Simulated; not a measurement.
**ZnS: moving Zn off its site**

ZnS, F-43m, a = 5.389 Å. The compound has several low-lying forms, and this is one of them. The program: r2SCAN, PAW, 500 eV, Γ-centred 4×4×4 mesh on 8 atoms, Gaussian smearing 0.05 eV; no spin polarisation.

```
CELL_PARAMETERS angstrom
5.38903 0.00000 0.00000
0.00000 -5.38903 0.00000
0.00000 0.00000 -5.38903
ATOMIC_POSITIONS crystal
Zn 0.00000 0.00000 0.00000
Zn 0.50000 0.50000 0.00000
Zn 0.50000 0.00000 0.50000
Zn 0.00000 0.50000 0.50000
S 0.75000 0.75000 0.75000
S 0.25000 0.25000 0.75000
S 0.25000 0.75000 0.25000
S 0.75000 0.25000 0.25000
```

Atom 1 (Zn) moves by x along the unit vector (-0.707, 0.707, 0.000), with its periodic images; all else is held. y is the free energy of the cell over the start, F the force along the path summed over the moved atoms. Symmetry makes y even in x.

| x (Å) | y (meV) | F (eV/Å) |
| --- | --- | --- |
| -0.450 | 810.6 | 4.09 |
| -0.270 | 266.3 | 2.08 |
| -0.090 | 28.1 | 0.63 |
| 0.000 | 0.0 | 0.00 |
| 0.135 | 63.8 | -0.96 |
| 0.180 | 114.7 | -1.31 |
| 0.225 | 181.8 | -1.68 |
| 0.315 | ? | ? |
| 0.360 | 493.5 | -2.99 |
| 0.405 | 639.8 | -3.52 |

Question: Fit y = c2 x² + c4 x⁴ to the energies of the other rows, give the force constant, and predict energy and force of the missing row.

Answer: Least squares on the rows shown. y = 3456.5 x² + 2701.9 x⁴. The force constant is 2 c2 = 6.91 eV/Å² (for all images moving together, not for a lone atom). The force −dy/dx at the missing row is -2.52 eV/Å (computed -2.52). At x = 0.315 the fit asked for gives 369.6 meV. The run gave 369.6 meV, the same to the digits shown.

Cost: 10 runs of about 5.4 core-minutes in all, on Intel Xeon Processor @ 2.70GHz (shared hosts).